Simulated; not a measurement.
## Bands of Zr2SN2

```xyz
5
Lattice="3.6050 0.0000 0.0000 -1.8025 3.1220 0.0000 0.0000 0.0000 6.4120" Properties=species:S:1:pos:R:3 pbc="T T T"
Zr    1.8025    1.0407    1.7909
Zr    0.0000    2.0813    4.6211
S     0.0000    0.0000    0.0000
N     1.8025    1.0407    4.0312
N     0.0000    2.0813    2.3808
```

Atom numbers follow the list: Zr1, Zr2, S3, N4, N5.

The cell comes from COD entry 4124522, which wasn't checked; take it as a given geometry.

Level of theory: DFT, PBE, all-electron LAPW, scalar-relativistic.

Sampling and basis: a Γ-centred 6×6×3 k mesh, Fermi–Dirac smearing of 0.01 eV, basis error target 0.5 meV/atom, no spin polarisation.

Points in fractions of the reciprocal vectors of this cell: Γ (0, 0, 0), M (0.5, 0, 0), K (0.333, 0.333, 0), A (0, 0, 0.5), L (0.5, 0, 0.5), H (0.333, 0.333, 0.5). The path joins them by straight lines in the order Γ–M–K–Γ–A–L–H–A–L; legs that retrace an earlier one aren't tabulated. Energies are in eV from the top of the valence band.

List the levels at H between -14 and 4.5 eV.

-12.94, -12.93 (×2), -5.55 (×2), -4.45, -4.35, -2.53 (×2), -2.03 (×2), -1.14, 1.44, 1.81, 2.58 (×2), 3.97.

List the levels at M between -14 and 4.5 eV.

-13.22, -13.15, -12.74, -5.52, -5.06, -4.69, -4.02, -3.30, -2.75, -1.71, -1.60, -1.42, 1.73, 2.62, 2.86, 2.94, 3.09, 3.83, 4.30.

List the levels at L between -14 and 4.5 eV.

-13.44, -12.85, -12.76, -6.37, -4.86, -3.85, -3.61, -3.36, -3.32, -2.41, -1.36, -0.99, 2.37, 2.66, 2.90, 3.08, 3.74, 3.82, 4.13.

What is the band gap?

0.82 eV, indirect from Γ to K (0.333, 0.333, 0).

The run behind this (5 atoms in its input) took 41 s (wall time) on 2 threads (processor not recorded). The program was a development build.
